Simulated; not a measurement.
Runs of the program on ScF3. Symmetry: Pm-3m, No. 221, cubic system. The conventional cell has a = 4.012 Å, b = 4.012 Å, c = 4.012 Å, α = 90.00°, β = 90.00°, γ = 90.00°. Around Sc (site symmetry m-3m) lie 6 F at 2.01 Å. F (site symmetry 4/mmm) is surrounded by 2 Sc at 2.01 Å.

```csv
task,level,potentials or basis,spin,cutoff (eV),smearing,basis error allowed,gap on the mesh (eV),pressure (GPa),V0 of scaled cells (Å³/atom),B0 (GPa)
band structure,PBEsol,"all-electron LAPW, scalar-relativistic",off,355,fermi-dirac 0.05 eV,0.002 eV/atom,6.32,0.6,-,-
equation of state,PBEsol,"all-electron LAPW, scalar-relativistic",off,-,fermi-dirac 0.05 eV,0.001 eV/atom,-,-,16.25,96
density of states,LDA,all-electron PAW datasets made for the crystal,"collinear, ferromagnetic start",400,cold 0.1 eV,-,6.24,-2.9,-,-
equation of state,PBEsol,"all-electron LAPW, scalar-relativistic",off,-,fermi-dirac 0.05 eV,0.002 eV/atom,-,-,16.25,96
single point,PBEsol,"all-electron LAPW, scalar-relativistic",off,384,fermi-dirac 0.05 eV,0.001 eV/atom,6.32,0.6,-,-
band structure,LDA,"all-electron LAPW, scalar-relativistic",off,355,fermi-dirac 0.05 eV,0.002 eV/atom,6.24,-2.9,-,-
equation of state,LDA,"all-electron LAPW, scalar-relativistic",off,-,fermi-dirac 0.05 eV,0.002 eV/atom,-,-,(a),107
```

Alike in all rows: cell as given; k mesh 7 × 7 × 7.

**Question.** Fill in the values left out.

**Answer.** (a) 15.68.

Caveats: an odd mesh through Γ misses points on the zone boundary, where band edges often lie (some runs); the program warned that the printed levels may be off, so bands, gaps and densities of states are rough (some runs).

Not every run made on this cell is shown here.

Run times: 7 timed runs behind this (inputs of 4 atoms) needed 5.1 to 92 s of wall time each (median 13 s), on 2 threads of various Arm Neoverse and Intel Xeon processors. For example: LDA band structure, 12 s; PBEsol band structure, 12 s; PBEsol single point, 13 s; LDA equation of state, 59 s; PBEsol equation of state (2 runs), 58 to 92 s each. Each time covers all that its run computed. The hosts were shared, so the times are rough. The program was a development build.
